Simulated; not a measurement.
AgCl, h-MgO type, relaxed with r2SCAN, was run in a PAW code under altered settings. All numbers are computed, without spin polarisation but where a row says otherwise.

```
CELL_PARAMETERS angstrom
4.51840 0.00000 0.00000
-2.25920 3.91305 0.00000
0.00000 0.00000 5.72303
ATOMIC_POSITIONS crystal
Ag 0.33333 0.66667 0.25000
Ag 0.66667 0.33333 0.75000
Cl 0.66667 0.33333 0.25000
Cl 0.33333 0.66667 0.75000
```

The base run's other keys:
```yaml
kpoints:
  mp_grid: { grid: [6, 6, 2] }
hamiltonian:
  xc: hse06
scf:
  occupations: { method: fixed }
  n_extra_bands: 5
```

It takes 13 iterations with 1969 plane waves at 420 eV and 14 k points, and leaves a mean stress of +1.16 GPa. The gap over this mesh is 2.849 eV. It ran on 4 threads of Arm Neoverse V2 (shared host).

Outcomes, with energy and stress as changes against the base:
```csv
setting,outcome,ΔF (meV/atom),Δ mean stress (GPa),gap on the mesh (eV),iterations,wall time
"PBE hybrid, exx coeff 0.35, unscreened",converged,–,-0.1,4.479,17,17 s
"PBE hybrid, exx coeff 1.5, omega 0.3 1/Å",refused,–,–,–,–,0.01 s
"kpoints.mp_grid.grid: [2, 4, 6]","converged, warned",+16.1,+0.2,2.870,14,18 s
hamiltonian.dispersion: rvv10,refused,–,–,–,–,0.01 s
```
A dash marks a value that wasn't obtained or can't be compared. Stress is positive in compression. Its mean hides that meshes of lower symmetry stress the axes unequally. The base took 15 s. The base's mesh is coarse for a hybrid, so its own values aren't converged.

- PBE hybrid, exx coeff 0.35, unscreened. That is 35 % exact exchange, at all ranges, against HSE06's 25 % screened at 0.208 1/Å. The mean stress moves by -0.1 GPa and the gap on the mesh by +1.630 eV (to 4.479). Totals of different functionals aren't comparable.
- PBE hybrid, exx coeff 1.5, omega 0.3 1/Å. The input is refused before any iteration. Error: invalid value for `hamiltonian.xc.exx.coeff`: must be finite and in (0, 1]; got 1.5
- kpoints.mp_grid.grid: [2, 4, 6]. The free energy moves by +16.1 meV an atom, the mean stress by +0.2 GPa (single components by up to 0.7) and the gap on the mesh by +0.020 eV (to 2.870). The mesh breaks the crystal's symmetry, so the stress, and any force that symmetry no longer fixes, lose it too. The mesh is too coarse. Warned: symmetry narrowed by mesh.
- hamiltonian.dispersion: rvv10. The program doesn't start. Error: inconsistent input (hamiltonian.dispersion, hamiltonian.xc): `dispersion: rvv10` has no transferable b for PBE exchange — Sabatini et al. (2013) fitted b=6.3 to rPW86, and the PBE refits of Peng & Perdew (2017) are task-dependent (b=6.6 S22 / b=10.0 layered). Use `xc: {exchange: rpw86, correlation […]

The runs are scalar-relativistic, without spin-orbit coupling.

The program warns that its thresholds are loose for a hybrid's stress.

The meshes of the hybrids are coarse, so their gaps aren't converged to the digits shown.
